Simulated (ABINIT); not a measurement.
HfS3:

```
Hf S
1.0
     5.13401    0.00000    0.00000
     0.00000    3.59888    0.00000
    -1.20588    0.00000    9.08945
Hf S
2 6
Direct
  0.71442 0.25000 0.34864
  0.28558 0.75000 0.65136
  0.47284 0.75000 0.17805
  0.52716 0.25000 0.82195
  0.76230 0.75000 0.55190
  0.23770 0.25000 0.44810
  0.12427 0.25000 0.82182
  0.87573 0.75000 0.17818
```

The cell is a database's computed one.

* Program: ABINIT 10.8.3 (patched build)
* Task: relaxation of cell and atoms
* Functional: LDA
* Potentials or basis: JTH PAW LDA v2.0
* Cutoff: 544 eV
* k mesh: 4 × 5 × 2
* Occupations: fermi-dirac, width 0.05 eV
* Spin: no spin polarisation

At the start: pressure -4.2 GPa; volume 20.99 Å³/atom.

Problem. How do energy, volume and symmetry change on relaxing?

Solution. Over 21 steps the energy falls by 21.4 meV/atom and the volume is 19.24 Å³/atom (-8.4 %); space group P2_1/m (No. 11, to 0.05 Å).

Step by step:
| step | energy change (eV) | largest force (eV/Å) | pressure (GPa) | volume (Å³) |
| --- | --- | --- | --- | --- |
| 1 | 0.0000 | 0.3088 | -4.22 | 167.94 |
| 2 | -0.0526 | 0.3236 | -3.03 | 165.79 |
| 3 | -0.1203 | 0.4404 | 0.31 | 159.85 |
| 4 | -0.1290 | 0.3310 | 0.29 | 159.43 |
| 5 | -0.1466 | 0.1236 | -0.08 | 158.33 |
| 6 | -0.1489 | 0.1252 | -0.12 | 158.05 |
| 7 | -0.1514 | 0.0938 | -0.10 | 157.72 |
| 8 | -0.1522 | 0.0833 | -0.07 | 157.65 |
| 9 | -0.1533 | 0.0878 | -0.02 | 157.57 |
| 10 | -0.1549 | 0.1201 | 0.02 | 157.35 |
| 11 | -0.1580 | 0.1556 | 0.06 | 156.81 |
| 12 | -0.1619 | 0.1664 | 0.06 | 155.75 |
| 13 | -0.1638 | 0.1373 | 0.00 | 155.31 |
| 14 | -0.1654 | 0.1088 | -0.08 | 155.15 |
| 15 | -0.1662 | 0.1068 | -0.10 | 155.01 |
| 16 | -0.1682 | 0.1087 | -0.09 | 154.59 |
| 17 | -0.1697 | 0.1204 | -0.04 | 154.25 |
| 18 | -0.1706 | 0.1015 | 0.01 | 154.08 |
| 19 | -0.1711 | 0.0581 | 0.04 | 153.96 |
| 20 | -0.1714 | 0.0418 | 0.03 | 153.91 |
| 21 | -0.1715 | 0.0241 | 0.01 | 153.91 |

Final structure:
```cif
data_structure
_symmetry_space_group_name_H-M 'P 1'
_symmetry_Int_Tables_number 1
_cell_length_a 4.9825
_cell_length_b 3.5402
_cell_length_c 8.8022
_cell_angle_alpha 90.000
_cell_angle_beta 97.584
_cell_angle_gamma 90.000
_cell_volume 153.91
loop_
_atom_site_label
_atom_site_type_symbol
_atom_site_fract_x
_atom_site_fract_y
_atom_site_fract_z
_atom_site_occupancy
Hf1 Hf 0.71329 0.25000 0.34345 1
Hf2 Hf 0.28671 0.75000 0.65655 1
S1 S 0.46342 0.75000 0.16887 1
S2 S 0.53658 0.25000 0.83113 1
S3 S 0.76284 0.75000 0.55481 1
S4 S 0.23716 0.25000 0.44519 1
S5 S 0.11841 0.25000 0.83087 1
S6 S 0.88159 0.75000 0.16913 1
```

Timing: the LDA cell relaxation behind this (8 atoms in its input) took 14 min of wall time on 4 MPI ranks of Arm Neoverse V2. The command was `mpirun --bind-to none -np 4 abinit run.abi > log 2>&1`. The host was shared, so the time is rough.
